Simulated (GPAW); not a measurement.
Crystal: CsH.

```
Cs H
1.0
     0.00000    3.18800    3.18800
     3.18800    0.00000    3.18800
     3.18800    3.18800    0.00000
Cs H
1 1
Direct
  0.00000 0.00000 0.00000
  0.50000 0.50000 0.50000
```

- Program: GPAW 26.7.0
- Task: relaxation of cell and atoms
- Functional: PBEsol
- Dispersion: D3(BJ)+ATM
- Potentials or basis: PAW data sets generated in the run's folder for this functional
- Cutoff: 600 eV
- Basis: pw
- k mesh: 7 × 7 × 7
- Occupations: fermi-dirac, width 0.05 eV
- Spin: no spin polarisation

At the start: pressure -1.1 GPa; volume 32.40 Å³/atom.

How do energy, volume and symmetry change on relaxing?

Over 4 steps the energy falls by 13.8 meV/atom and the volume is 28.70 Å³/atom (-11.4 %); space group Fm-3m (No. 225, to 0.05 Å).

Step by step:
```csv
step,energy change (eV),largest force (eV/Å),pressure (GPa),volume (Å³)
1,0.0000,0.0000,-1.12,64.80
2,-0.0021,0.0000,-1.09,64.49
3,-0.0270,0.0000,0.18,56.47
4,-0.0276,0.0000,-0.02,57.41
```

Final structure:
```yaml
crystal:
  lattice:
    - [0.00000, 3.06180, 3.06180]
    - [3.06180, 0.00000, 3.06180]
    - [3.06180, 3.06180, 0.00000]
  atoms:
    - { symbol: Cs, position: [0.00000, 0.00000, 0.00000] }
    - { symbol: H, position: [0.50000, 0.50000, 0.50000] }
```

Caveat: the real-space grid changes only in steps as the cell moves.

Run time: the GPAW run behind this (2 atoms in its input) took 45 s on one thread of Arm Neoverse V1. The host was shared with other jobs.
